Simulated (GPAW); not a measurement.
Runs of GPAW 26.7.0 on Te. Symmetry: P3_121, No. 152, trigonal system. The conventional cell has a = 4.454 Å, b = 4.454 Å, c = 5.924 Å, α = 90.00°, β = 90.00°, γ = 120.00°. Te (site symmetry 2) is surrounded by 2 Te at 2.86 Å. 

```csv
task,level,potentials or basis,spin,cell,k mesh,cutoff (eV),maxiter,band path,band points,spin axis theta (degrees),spin axis phi (degrees),mesh quality,gap on the mesh (eV),pressure (GPa),largest force (eV/Å)
band structure,C09-vdW,"GPAW PAW data sets (gpaw-data 1.2.1), pw","SOC, no magnetisation",as given,5 × 5 × 3,600,150,"GMKGALHA,LM,KH",60,0,0,not flagged,-,-,(b)
relaxation of cell and atoms,PBEsol+D4,"PAW data sets generated in the run's folder for this functional, pw",off,relaxed,5 × 5 × 3,600,150,-,-,-,-,not flagged,0.67,0.0,-
single point,PBEsol0,"GPAW PAW data sets (gpaw-data 1.2.1), pw",off,as given,3 × 3 × 2,450,60,-,-,-,-,coarse,1.24,-,0.65
band structure,PBEsol,"PAW data sets generated in the run's folder for this functional, pw","SOC, no magnetisation",as given,5 × 5 × 4,600,150,"GMKGALHA,LM,KH",100,90,45,not flagged,-,-1.3,0.05
relaxation of cell and atoms,revPBE+D4,"the program's PAW data sets (release 1.2.1) made for this functional, pw",off,relaxed to -2 GPa,7 × 7 × 5,600,150,-,-,-,-,not flagged,(a),-2.1,0.03
```

Alike in all rows: smearing fermi-dirac 0.05 eV.

Question: Estimate the missing entries.

Answer: (a) 0.52; (b) 0.17.

Caveats: some runs use coarse meshes; spin-orbit coupling is left out, which moves the levels of the heavy elements (some runs); an odd mesh through Γ misses points on the zone boundary, where band edges often lie (some runs); spin-orbit coupling was added after a scalar SCF, so levels and gaps hold it while energy, forces, pressure and moments don't (some runs); this program's spin-orbit splittings come out too wide for heavy elements (some runs); the PAW data sets were made with another functional, which shifts forces and pressure a little (some runs); the real-space grid changes only in steps as the cell moves (some runs); exact exchange converges slowly with the k mesh, and this mesh is small (some runs).

A k mesh can miss the band edges, and rows without SOC leave out spin-orbit coupling on Te.

Wall times with 3 atoms in the input: C09-vdW band structure, 84 s; PBEsol band structure, 2.8 min; PBEsol+D4 cell relaxation, 3.3 min; revPBE+D4 cell relaxation, 8.2 min; PBEsol0 single point, 24 min. They ran on one thread of Arm Neoverse V1 or Arm Neoverse V2. Each time covers all that its run computed. The hosts were shared, so the times are rough.
